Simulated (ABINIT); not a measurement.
# PtSeS in ABINIT: the effect of functional

PtSeS:

```
Pt Se S
1.0
     3.68248    0.00000    0.00000
    -1.84124    3.18912    0.00000
     0.00000    0.00000    5.42638
Pt Se S
1 1 1
Direct
  0.33333 0.66667 0.00807
  0.00000 0.00000 0.76167
  0.66667 0.33333 0.23026
```

The cell comes from a database or a generator and needn't be the stable form of this composition.

Alike in all runs:

- Program: ABINIT 10.8.3 (patched build)
- Task: band structure
- k mesh: 8 × 8 × 5
- Occupations: fermi-dirac, width 0.05 eV
- Spin: no spin polarisation

One run gave: gap on the mesh 0.46 eV; pressure -4.5 GPa; largest force 0.41 eV/Å. Which functional did it use?
A. LDA
B. PBEsol
C. r2SCAN

B.

```tsv
functional	potentials or basis	cutoff	gap on the mesh (eV)	pressure (GPa)	largest force (eV/Å)
LDA	JTH PAW LDA v2.0	544 eV	0.44	-7.2	0.59
PBEsol	JTH PAW PBE v2.0	544 eV	0.46	-4.5	0.41
r2SCAN	JTH PAW PBE v2.0	653 eV	0.63	-2.6	0.30
```

Caveats: spin-orbit coupling is left out, which moves the levels of the heavy elements; the mesh misses the band edges, which the band path finds closer together (some runs); the PAW data sets were made with another functional, which shifts forces and pressure a little (some runs); this functional lacks dispersion, which binds the layers, so the pressure and a relaxed spacing across them are unreliable (some runs).

Runs at the PBE level aren't shown here.

Wall-clock times with 3 atoms in the input: LDA band structure, 2.1 min; PBEsol band structure, 2.3 min; r2SCAN band structure, 7.6 min. They ran on one thread of AMD EPYC 7R43 (Zen 3). Launch command: `abinit run.abi > log 2>&1`. Each time covers all that its run computed. The hosts were shared with other jobs, which can slow a run.
